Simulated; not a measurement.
A relaxation computed with an electronic-structure code, from input to last step.

```yaml
crystal:
  lattice:
    - [4.5285988553, 0.0, 0.0]
    - [-2.2642994276, 3.9218816522, 0.0]
    - [0.0, 0.0, 4.8991]
  atoms:
    - { symbol: Ba, position: [0.0, 0.0, 0.0] }
    - { symbol: Ga, position: [0.3333333333, 0.6666666667, 0.468] }
    - { symbol: Ga, position: [0.6666666667, 0.3333333333, 0.532] }
    - { symbol: H, position: [0.3333333333, 0.6666666667, 0.1232] }
    - { symbol: H, position: [0.6666666667, 0.3333333333, 0.8768] }
basis:
  ecutwfc: 420
kpoints:
  mp_grid: { grid: [9, 9, 8] }
hamiltonian:
  xc: pbe
scf:
  occupations: { method: gaussian, width: 0.1 }
output:
  forces: true
  stress: true
  eigenvalues: true
relax:
  adjacent_minimum: "off"
  f_tol: 0.005
  max_steps: 80
  cell: { stress_tol: 0.05 }
```

```bash
dft run input.yaml --threads 1 --pin off --max-ram 2560MiB --backend cpu --events-out ev --progress --plain --runs-dir out
```

Level of theory: DFT PBE, scalar-relativistic, plane waves, PAW.

Of 5 frames 5 are shown, positions in Å and forces in eV/Å; the SCF threshold varies from step to step. Steps run on the plane waves of an earlier cell, with a Pulay correction in the pressure. The basis is chosen afresh for the last frame, the zero of the energies, and at times for earlier ones too; energy and pressure step there, also at an unchanged geometry.

```xyz
5
Lattice="4.5286 0.0000 0.0000 -2.2643 3.9219 0.0000 0.0000 0.0000 4.8991" Properties=species:S:1:pos:R:3:forces:R:3 pbc="T T T" step=1 free_energy_over_end_meV_per_atom=0.99 pressure_GPa=0.88
Ba    0.0000    0.0000    0.0000    0.0000    0.0000    0.0000
Ga    0.0000    2.6146    2.2928    0.0000    0.0000    0.0890
Ga    2.2643    1.3073    2.6063    0.0000    0.0000   -0.0890
H     0.0000    2.6146    0.6036    0.0000    0.0000   -0.0381
H     2.2643    1.3073    4.2955    0.0000    0.0000    0.0381
5
Lattice="4.5667 0.0000 0.0000 -2.2833 3.9549 0.0000 0.0000 0.0000 4.9682" Properties=species:S:1:pos:R:3:forces:R:3 pbc="T T T" step=2 free_energy_over_end_meV_per_atom=1.08 pressure_GPa=-0.31
Ba    0.0000    0.0000    0.0000    0.0000    0.0000    0.0000
Ga    0.0000    2.6366    2.3512    0.0000    0.0000   -0.0521
Ga    2.2833    1.3183    2.6170    0.0000    0.0000    0.0521
H     0.0000    2.6366    0.6564    0.0000    0.0000   -0.0850
H     2.2833    1.3183    4.3118    0.0000    0.0000    0.0850
5
Lattice="4.5536 0.0000 0.0000 -2.2768 3.9435 0.0000 0.0000 0.0000 4.9458" Properties=species:S:1:pos:R:3:forces:R:3 pbc="T T T" step=3 free_energy_over_end_meV_per_atom=0.15 pressure_GPa=-0.04
Ba    0.0000    0.0000    0.0000    0.0000    0.0000    0.0000
Ga    0.0000    2.6290    2.3226    0.0000    0.0000    0.0062
Ga    2.2768    1.3145    2.6232    0.0000    0.0000   -0.0062
H     0.0000    2.6290    0.6224    0.0000    0.0000    0.0006
H     2.2768    1.3145    4.3234    0.0000    0.0000   -0.0006
5
Lattice="4.5534 0.0000 0.0000 -2.2767 3.9433 0.0000 0.0000 0.0000 4.9405" Properties=species:S:1:pos:R:3:forces:R:3 pbc="T T T" step=4 free_energy_over_end_meV_per_atom=0.14 pressure_GPa=0.00
Ba    0.0000    0.0000    0.0000    0.0000    0.0000    0.0000
Ga    0.0000    2.6289    2.3210    0.0000    0.0000    0.0008
Ga    2.2767    1.3144    2.6195    0.0000    0.0000   -0.0008
H     0.0000    2.6289    0.6210    0.0000    0.0000   -0.0008
H     2.2767    1.3144    4.3195    0.0000    0.0000    0.0008
5
Lattice="4.5534 0.0000 0.0000 -2.2767 3.9433 0.0000 0.0000 0.0000 4.9405" Properties=species:S:1:pos:R:3:forces:R:3 pbc="T T T" step=5 free_energy_over_end_meV_per_atom=0.00 pressure_GPa=0.01
Ba    0.0000    0.0000    0.0000    0.0000    0.0000    0.0000
Ga    0.0000    2.6289    2.3210    0.0000    0.0000    0.0010
Ga    2.2767    1.3144    2.6195    0.0000    0.0000   -0.0010
H     0.0000    2.6289    0.6210    0.0000    0.0000   -0.0009
H     2.2767    1.3144    4.3195    0.0000    0.0000    0.0009
```

It took 58 s on 1 thread of Arm Neoverse V1, on a shared host, peak memory 0.46 GiB.